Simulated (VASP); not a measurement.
**CeB2Rh3: band structure with PBE**

Crystal: CeB2Rh3.

```
CELL_PARAMETERS angstrom
5.49900 0.00000 0.00000
-2.74950 4.76227 0.00000
0.00000 0.00000 3.08500
ATOMIC_POSITIONS crystal
Ce 0.00000 0.00000 0.00000
Rh 0.00000 0.50000 0.50000
Rh 0.50000 0.50000 0.50000
Rh 0.50000 0.00000 0.50000
B 0.66667 0.33333 0.00000
B 0.33333 0.66667 0.00000
```

```
Program                : VASP 6.6.1
Task                   : band structure
Functional             : PBE
Potentials or basis    : VASP PAW PBE potentials, release 54 (Ce, Rh_pv, B)
Cutoff                 : 520 eV
k mesh                 : 6 × 6 × 9
Occupations            : fermi-dirac, width 0.05 eV
Spin                   : collinear spin, ferromagnetic start
Starting moments       : [1.0, 0.6, 0.6, 0.6, 0.0, 0.0] μB
Further INCAR settings : ALGO = Normal; EDIFF = 1e-06
```

```yaml
Band_gap_along_the_path: none (metal or under the smearing width)
Net_moment: 0.75 μB per cell
```

Levels at the corners of the path, in eV from the Fermi level:
Spin up:
```csv
point,band 29,band 30,band 31,band 32,band 33,band 34,band 35,band 36
Γ,-1.03,-0.33,-0.33,0.15,0.23,0.23,0.25,0.30
M,-1.99,-1.64,-1.22,-0.34,0.33,0.41,0.42,0.48
M,-1.99,-1.64,-1.22,-0.34,0.33,0.41,0.42,0.48
K,-1.76,-1.76,-1.34,-0.30,0.38,0.41,0.42,0.42
K,-1.76,-1.76,-1.34,-0.30,0.38,0.41,0.42,0.42
Γ,-1.03,-0.33,-0.33,0.16,0.23,0.23,0.25,0.30
Γ,-1.03,-0.33,-0.33,0.15,0.23,0.23,0.25,0.30
A,-1.67,-1.17,-1.17,-0.53,-0.31,-0.31,0.34,0.43
A,-1.67,-1.17,-1.17,-0.53,-0.31,-0.31,0.34,0.43
L,-1.14,-0.49,-0.48,-0.31,-0.29,-0.08,0.34,0.40
L,-1.14,-0.49,-0.48,-0.31,-0.29,-0.08,0.34,0.40
H,-1.59,-0.72,-0.40,-0.40,-0.38,-0.07,0.34,0.34
H,-1.59,-0.72,-0.40,-0.40,-0.38,-0.07,0.34,0.34
A,-1.67,-1.17,-1.17,-0.53,-0.31,-0.31,0.34,0.43
L,-1.14,-0.49,-0.48,-0.31,-0.29,-0.08,0.34,0.40
M,-1.99,-1.64,-1.22,-0.34,0.33,0.41,0.42,0.48
K,-1.76,-1.76,-1.34,-0.30,0.38,0.41,0.42,0.42
H,-1.59,-0.72,-0.40,-0.40,-0.38,-0.07,0.34,0.34
```
Spin down:
```tsv
point	band 29	band 30	band 31	band 32	band 33	band 34
Γ	-1.05	-0.31	-0.31	0.28	0.46	0.46
M	-2.00	-1.63	-1.22	0.42	0.57	0.64
M	-2.00	-1.63	-1.22	0.42	0.57	0.64
K	-1.76	-1.76	-1.33	0.42	0.65	0.65
K	-1.76	-1.76	-1.33	0.42	0.65	0.65
Γ	-1.05	-0.31	-0.31	0.28	0.46	0.46
Γ	-1.05	-0.31	-0.31	0.28	0.46	0.46
A	-1.65	-0.98	-0.98	-0.34	-0.29	-0.29
A	-1.65	-0.98	-0.98	-0.34	-0.29	-0.29
L	-1.13	-0.45	-0.40	-0.27	-0.20	0.64
L	-1.13	-0.45	-0.40	-0.27	-0.20	0.64
H	-1.58	-0.71	-0.37	-0.37	-0.26	0.64
H	-1.58	-0.71	-0.37	-0.37	-0.26	0.64
A	-1.65	-0.98	-0.98	-0.34	-0.29	-0.29
L	-1.13	-0.45	-0.40	-0.27	-0.20	0.64
M	-2.00	-1.63	-1.22	0.42	0.57	0.64
K	-1.76	-1.76	-1.33	0.42	0.65	0.65
H	-1.58	-0.71	-0.37	-0.37	-0.26	0.64
```

Run time: 13 min on 1 thread of Intel(R) Xeon(R) Platinum 8488C (Sapphire Rapids) (shared host), peak memory 0.87 GiB.

Caveat: the log is that of the step along the path at fixed density, whose energy, stress, charges and moments have no meaning; the magnetic or orbital state may not be the lowest; spin-orbit coupling is left out, which moves the levels of the heavy elements; without U or exact exchange the f levels are misplaced, which can close gaps and shift moments and volumes. The state reached can hang on the start; a lower one may exist.
